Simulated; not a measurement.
# SnAu: a faulty run and its cure

The input below was meant for crystalline SnAu, with PBEsol, plane waves and PAW.

```yaml
crystal:
  lattice:
    - [4.3139984447, 0.0, 0.0]
    - [-2.1569992223, 3.736032245, 0.0]
    - [0.0, 0.0, 5.512]
  atoms:
    - { symbol: Sn, position: [0.3333333333, 0.6666666667, 0.25] }
    - { symbol: Sn, position: [0.6666666667, 0.3333333333, 0.75] }
    - { symbol: Au, position: [0.0, 0.0, 0.0] }
    - { symbol: Au, position: [0.0, 0.0, 0.5] }
basis:
  ecutwfc: 110
kpoints:
  mp_grid: { grid: [12, 12, 8] }
hamiltonian:
  xc: pbesol
scf:
  occupations: { method: gaussian, width: 0.1 }
  max_iter: 76
output:
  forces: true
  stress: true
  eigenvalues: true
```

Command:

```bash
dft run input.yaml --threads 1 --pin off --max-ram 2560MiB --backend cpu --events-out ev --progress --plain --runs-dir out
```

Output, shortened (HF is the Harris–Foulkes energy, dr2 the density residual in eV):

```text
Pseudopotential: Au, paw, valence charge 19, recommended cutoff 420 eV (normal)
Crystal: 4 atoms, lattice volume = 88.838 Å³
Basis set: ecut = 110 eV, 225 PW (Γ), exchange–correlation on 30×30×40 points (8 copies of the dense FFT grid, shifted against one another)
Bands: 40, of which v1, the nominal top of the filled ones, is band 33 counted from 1 (32 counted from 0)
Symmetry: 24 space group operations
Space group: P63/mmc (ITA 194), of the structure as read, at distance tolerance 4.5e-5 Å
k-points: 95 of 1152
PAW frozen core: Sn, regenerated for the run's functional, and the local potential with it (the file was generated under x = pbe(κ = 0.804, μ = 0.2195), c = pbe(β = 0.0667))
PAW frozen core: Au, regenerated for the run's functional, and the local potential with it (the file was generated under x = pbe(κ = 0.804, μ = 0.2195), c = pbe(β = 0.0667))
Initial density: superposition of atomic densities, corrected by the library's trained network
SCF iter   1: HF=-37445.582193 eV  Δρ=7.45e-1  dr2=4.09e2
SCF iter   2: HF=-37236.341229 eV  Δρ=2.50e-1  dr2=5.53e1
SCF iter   3: HF=-37209.329622 eV  Δρ=3.08e-2  dr2=5.33e-1
SCF iter   4: HF=-37209.242787 eV  Δρ=5.13e-3  dr2=3.57e-2
   ...
SCF iter   7: HF=-37209.227350 eV  Δρ=5.19e-5  dr2=4.59e-6
SCF iter   8: HF=-37209.215091 eV  Δρ=3.92e-5  dr2=1.15e-6
SCF iter   9: F=-37209.215091 eV  HF=-37209.215091 eV  Δρ=6.24e-6  dr2=8.15e-8
SCF 1 converged in 9 iterations: F = -37209.215091 eV  dr2 = 8.15e-8
SCF converged after 9 iterations
Free energy (F): -37209.215091 eV
E sigma→0 (E₀):  -37209.211586 eV
Entropy (-TS):   -0.007011 eV (-1.753 meV/atom)
Fermi energy:    15.443974 eV
--- Forces (eV/Å), atoms counted from 1 ---
  atom   1  Sn    -0.00000000    -0.00000000     0.00000000
  atom   2  Sn     0.00000000     0.00000000     0.00000000
  atom   3  Au    -0.00000000    -0.00000000     0.00000000
  atom   4  Au    -0.00000000     0.00000000     0.00000000
--- Stress (GPa, compression-positive) ---
       33.801277      -0.000000       0.000000
       -0.000000      33.801277       0.000000
        0.000000       0.000000      48.580436
  P = ⅓ Tr σ = 38.7277 GPa (387.277 kbar)
```

**Question.** What is the cause?
A. One k-point for a metal
B. A cutoff far under the potentials' need
C. Fixed occupations on a metal
D. A relaxation cut at too few steps
E. Too few SCF iterations allowed

**Answer.** B. The plane waves can't represent the pseudo-wavefunctions. The cure is the recommended cutoff.

Fix (which also takes the iteration limit of the reference run):

```diff
 basis:
-  ecutwfc: 110
+  ecutwfc: 420
 scf:
-  max_iter: 76
```

Result of the mended run: a pressure of 1.58 GPa, no gap. The faulty run's energy lay 176 eV per atom higher.

Time of the mended run: 22 s on 1 thread of Arm Neoverse V2, on a shared host, peak memory 0.49 GiB.